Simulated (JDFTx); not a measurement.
TiNi under changes of volume

One of the cells (13.340 Å³/atom); the others are scaled copies at fixed shape and fractional positions:

```
Ni Ti
1.0
     2.98807    0.00000    0.00000
     0.00000    2.98807    0.00000
     0.00000    0.00000    2.98807
Ni Ti
1 1
Direct
  0.00000 0.00000 0.00000
  0.50000 0.50000 0.50000
```

The cell comes from a database or a generator and needn't be the stable form of this composition.

| Property | Result |
| --- | --- |
| Program | JDFTx 1.7.0 (patched build) |
| Functional | PBEsol |
| Potentials or basis | PseudoDojo-SR-PBEsol-0.4.1-standard with smoothed tails |
| Cutoff | 1333 eV |
| Density cutoff | 10667 eV |
| k mesh | 9 × 9 × 9 |
| Occupations | fermi-dirac, width 0.05 eV |
| Spin | collinear spin, ferromagnetic start |
| Starting moments | [1.0, 1.0] μB |

| volume (Å³/atom) | energy over the lowest point (meV/atom) | pressure (GPa) |
| --- | --- | --- |
| 12.539 | ? | ? |
| 12.806 | 3.56 | 4.2 |
| 13.073 | 0.00 | 0.3 |
| 13.340 | 2.45 | -3.1 |
| 13.606 | 10.33 | -6.2 |
| 13.873 | 23.06 | -8.9 |
| 14.140 | 40.16 | -11.4 |

Question: What does the run at 12.539 Å³/atom give?

Answer: Energy over the lowest point 13.81 meV/atom; pressure 8.4 GPa.

Worked out: A Birch-Murnaghan fit of order 3 (a polynomial in V^(-2/3)) to the other rows has its minimum at 13.09 Å³/atom with B0 = V·E''(V) = 176 GPa and B' = 4.4. It gives 13.88 meV/atom at 12.539 Å³/atom, against the run's 13.81, and -dE/dV = 8.4 GPa, against 8.4.

Energies are extrapolated to zero smearing.

Cost: 7 timed runs behind this (PBEsol equation of state; inputs of 2 atoms) took 4.7 to 7.2 min of wall time each (median 5.2 min), on one thread of Arm Neoverse V1. Launch command: `jdftx -c 1 -i TiNi.in -o TiNi.out`. The hosts were shared, so the times are rough.
